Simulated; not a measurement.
Superlattices of relaxed bulk AlNi (Pm-3m, 12.11 Å³/atom, gap on the mesh 0.00 eV) and GaNi in the same structure; m/n counts planes of the exchanged element, first for AlNi. Cell and atoms are relaxed, and the formation energy counts from both relaxed end members.

Method: DFT PBE, scalar-relativistic, plane waves, PAW.

Cutoff 420 eV, Gaussian smearing of 0.10 eV, energies at zero smearing, symmetry of each start kept, no spin polarisation.

| start | atoms | k mesh | formation energy (meV/atom) | volume (Å³/atom) |
| --- | --- | --- | --- | --- |
| 3/3 along [110] | 12 | 12×10×4 | -1.2 | 12.26 |
| 1/1 along [001] | 4 | 12×12×6 | -3.2 | 12.25 |
| 2/2 along [001] | 8 | 12×12×4 | -2.1 | 12.26 |
| 1/5 along [110] | 12 | 12×10×4 | -0.8 | 12.37 |

Zero in every row: gap on the mesh (eV).

Small energy differences in metals hang on the k mesh (about 10 mJ/m² or 1 to 2 meV/atom on the mesh of the relaxation).

Run times: 9 timed runs behind this took 1.9 s to 6.9 min of wall time each (median 28 s), on 1 to 2 threads of Intel Xeon Platinum 8375C (Ice Lake), where recorded. Some hosts were shared, and the program was a development build.
